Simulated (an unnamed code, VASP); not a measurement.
## MgTe in VASP and in the unnamed code

```
Te Mg
1.0
     4.52000    0.00000    0.00000
    -2.26000    3.91443    0.00000
     0.00000    0.00000    7.33000
Te Mg
2 2
Direct
  0.66667 0.33333 0.88500
  0.33333 0.66667 0.38500
  0.66667 0.33333 0.50000
  0.33333 0.66667 0.00000
```

Alike in both runs: task band structure; functional r2SCAN50; k mesh 4 × 4 × 2; occupations fermi-dirac, width 0.05 eV; no spin polarisation.

|  | VASP | unnamed code |
| --- | --- | --- |
| version | VASP 6.6.1 | unnamed code |
| potentials or method | VASP PAW PBE potentials, release 64 (Te, Mg) | unnamed-code PAW |
| plane-wave cutoff (eV) | 520 | 500 |
| valence electrons in the cell | 16 | 52 |

```tsv
	VASP	unnamed code	unnamed code less VASP
gap on the k mesh at the Fermi level (eV)	5.56	5.73	+0.172
least direct gap on the mesh (eV)	5.56	5.73	+0.172
gap along the band path (eV)	5.56	5.73	+0.172
pressure (GPa)	0.2	0.9	+0.69
largest component of the traceless stress (GPa)	1.05	0.94	-0.111
rms of the force components (eV/Å)	0.132	0.135	+0.0036
```

Atom by atom the forces differ by 0.004 eV/Å (rms over components). With one functional, cell and mesh, what is left measures potentials, basis and numerics. The two sets of potentials don't hold the same shells in valence.

Caveats: the k mesh is coarse (spacing up to 0.43 Å⁻¹), so the values aren't converged, least of all with exact exchange; spin-orbit coupling is left out, which moves the levels of the heavy elements; the PAW data sets were made with another functional, which shifts forces and pressure a little (VASP); the PAW data sets come from PBE, with cores solved anew for the run's functional, which leaves a small shift of forces and pressure (unnamed code); the thresholds are loose for stress (unnamed code).

Time and hardware:

|  | VASP | unnamed code |
| --- | --- | --- |
| wall time | not given | 46 s |
| run on | 1 core | 2 threads |
| processor | Intel Xeon Platinum 8559C (Emerald Rapids) | AMD EPYC 7R13 (Zen 3) |
| GPUs | none | 1 NVIDIA H100 GPU |
| launch command | `mpirun -np 1 vasp_std > vasp.out` | not recorded |

Each time is that of a single run on a shared host, so it is rough. A run may also have computed things that aren't shown. The unnamed code was a development build.
